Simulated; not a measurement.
LiZr2As3O12 — As-75 NMR of the central transition

Cell: a computed structure from the Materials Project (it need not be an observed phase).

Space group R-3c:H (No. 167); a = 9.3344, c = 22.5954 Å, γ = 120.00°.

| site | Wyckoff | site symmetry | x | y | z |
| --- | --- | --- | --- | --- | --- |
| Li | 6b | -3. | 0.0000 | 0.0000 | 0.0000 |
| Zr | 12c | 3. | 0.0000 | 0.0000 | 0.8596 |
| As | 18e | .2 | 0.6266 | 0.6667 | 0.4167 |
| O13 | 36f | 1 | 0.1856 | 0.9967 | 0.8116 |
| O25 | 36f | 1 | 0.3563 | 0.5073 | 0.5894 |

One atom of each set is listed; the run and its k-mesh use a cell of 36 atoms with edges of 9.26, 9.26, 9.26 Å.

Computed with an electronic-structure code: DFT, r2SCAN, plane waves and PAW, scalar-relativistic, 500 eV cutoff, Γ-centred 3×3×3 k-points, Fermi–Dirac smearing 0.02 eV.

As-75 has I = 3/2 and Q = 311.0 mb (Pyykkö 2018); at 23.5 T its Larmor frequency is ν₀ = 171.9 MHz. Only the quadrupole interaction is simulated: positions count from each site's isotropic chemical shift, and shift anisotropy, dipolar and J coupling are left out.

Simulated pattern of one As site (static powder, Gaussian broadening 9 kHz):

```
offset (kHz)  height
      -202.2       0
      -194.0       1
      -185.9      16
      -177.7      45
      -169.5      51
      -161.4      54
      -153.2      57
      -145.1      61
      -136.9      66
      -128.8      74
      -120.6      92
      -112.5     100
      -104.3      80
       -96.2      69
       -88.0      63
       -79.9      60
       -71.7      57
       -63.6      55
       -55.4      53
       -47.3      52
       -39.1      51
       -31.0      51
       -22.8      50
       -14.6      50
        -6.5      50
         1.7      45
         9.8      40
        18.0      41
        26.1      44
        34.3      46
        42.4      51
        50.6      57
        58.7      68
        66.9      93
        75.0      91
        83.2      62
        91.3      47
        99.5      16
       107.6       0
       115.8       0
```

Task: Which |C_Q| and η does the pattern imply?

Result: The pattern spans 281 kHz before broadening and its centre of gravity is at -45.6 kHz, which fixes P_Q; the places of the horns and steps fix η. That gives P_Q = 17.7 MHz, |C_Q| = 17.5 MHz and η = 0.23. The sign of C_Q can't be read from the pattern.

At this cell the r2SCAN pressure is -7 GPa, so with r2SCAN the cell would shrink if it were relaxed. The entry's cell may itself be off. The largest force is 0.9 eV/Å, so the atoms aren't at the calculated equilibrium and relaxing them would move these values.

Run time: the run behind this (36 atoms in its input) needed 2.7 min (wall time) on one thread of Arm Neoverse V2. Launch command: `dft run input.yaml --threads 1 --pin off --max-ram 2560MiB --backend cpu --events-out ev --progress --plain --runs-dir out`. The host was shared with other jobs. The program was a development build.
